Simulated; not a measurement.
**MnHg (P4/mmm), stationary points along a deformation path**

Level of theory: DFT PBEsol, scalar-relativistic, plane waves, PAW. The runs took a 420 eV cutoff, a Γ-centred 16×16×16 mesh and Gaussian smearing (0.15 eV). Spin–orbit coupling is left out, which matters for the heavy elements here. Collinear spins, started from moments 4.2, 0.0 μB in atom order; the magnetic state may not be the lowest. Energies are free energies at this smearing, counted from the undisturbed cell; pressure is positive in compression.

Reference structure (as given, not relaxed at this level; it stands at -3.9 GPa, and it needn't be the usual structure):

```xyz
2
Lattice="3.2880 0.0000 0.0000 0.0000 3.2880 0.0000 0.0000 0.0000 3.3130" Properties=species:S:1:pos:R:3 pbc="T T T"
Mn    1.6440    1.6440    1.6565
Hg    0.0000    0.0000    0.0000
```

At fixed volume and fractional coordinates, lengths along (0.000, 0.000, 1.000) are scaled against those across it; ρ is that ratio over its starting value. V = 17.908 Å³/atom. Δσ is the stress along the axis less the mean stress across it (compression positive).

| ρ | ΔE (meV/atom) | Δσ (GPa) | space group |
| --- | --- | --- | --- |
| 0.850 | 17.7 | 4.09 | P4/mmm |
| 0.920 | 3.0 | 1.29 | P4/mmm |
| 1.000 | 0.0 | -0.09 | P4/mmm |
| 1.100 | 1.7 | -0.15 | P4/mmm |
| 1.200 | 3.2 | -0.32 | P4/mmm |

**Question.** How does the stress give the slope of the energy, and where is the energy stationary?

**Answer.** Along the path d ln(length) is 2/3 d ln ρ on the axis and −1/3 d ln ρ across it, so dE/d ln ρ = −(2/3) V Δσ: the energy falls with ρ where Δσ is positive. Δσ vanishes or changes sign between ρ = 0.920 and 1.000, a minimum (near 0.99 by linear interpolation). Pairs of stationary points between two samples would go unseen, and could change a minimum read from distant neighbours into a maximum.

**Question.** Integrate that slope from ρ = 1 to 1.200 by the trapezoid rule.

**Answer.** With V/N in Å³ and 1 eV/Å³ = 160.2 GPa the slopes at ρ = 1.000, 1.100, 1.200 are 7, 11, 24 meV/atom per unit of ln ρ. The steps add 0.9 + 1.5 = 2.4 meV/atom, against 3.2 from the energies; the trapezoid rule misses the curvature of the slope within each step.

In a metal these slopes depend on the k mesh and the smearing.

Time and hardware: 4 of the runs behind this (PBEsol single point; inputs of 2 atoms) took 49 to 55 s of wall time each, on one thread of Arm Neoverse V1. Launch command: `dft run input.yaml --threads 1 --pin off --max-ram 2560MiB --backend cpu --events-out ev --progress --plain --runs-dir out`. The hosts were shared, and the program was a development build.
